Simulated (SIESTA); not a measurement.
In2Au under changes of volume

One of the cells (22.907 Å³/atom); the others are scaled copies at fixed shape and fractional positions:

```
CELL_PARAMETERS angstrom
0.00000 3.25100 3.25100
3.25100 0.00000 3.25100
3.25100 3.25100 0.00000
ATOMIC_POSITIONS crystal
Au 0.00000 0.00000 0.00000
In 0.75000 0.75000 0.75000
In 0.25000 0.25000 0.25000
```

```yaml
Program: SIESTA 5.4.2
Functional: LDA
Potentials_or_basis: PseudoDojo 0.4 standard (LDA files)
Basis: DZP (energy shift 0.003 Ry; two zetas on semicore shells)
Grid_cutoff: 800 Ry
Energy_shift: 0.003 Ry
k_mesh: 7 × 7 × 7
Occupations: fermi-dirac, width 0.05 eV
Spin: no spin polarisation
```

```tsv
volume (Å³/atom)	energy over the lowest point (meV/atom)	pressure (GPa)
21.532	19.11	5.1
21.990	?	?
22.448	2.00	1.4
22.907	0.00	0.0
23.365	1.43	-1.2
23.823	6.24	-2.4
24.281	14.28	-3.4
```

Task: What does the run at 21.990 Å³/atom give?

Result: Energy over the lowest point 7.95 meV/atom; pressure 3.0 GPa.

Worked out: A Birch-Murnaghan fit of order 3 (a polynomial in V^(-2/3)) to the other rows has its minimum at 22.94 Å³/atom with B0 = V·E''(V) = 64 GPa and B' = 3.9. It gives 8.34 meV/atom at 21.990 Å³/atom, against the run's 7.95, and -dE/dV = 3.0 GPa, against 3.0.

Energies are extrapolated to zero smearing.

Caveats: short orbitals over semicore shells can move pressures by several GPa; the basis of atomic orbitals isn't converged, which shifts pressures, moduli and gaps.

Run times: 7 timed runs behind this (LDA single point; inputs of 3 atoms) took 97 s to 2.2 min of wall time each (median 1.7 min), on one thread of AMD EPYC 9R45 (Zen 5). Launch command of the longest: `siesta In2Au.fdf > In2Au.out 2>&1`. The hosts were shared with other jobs.
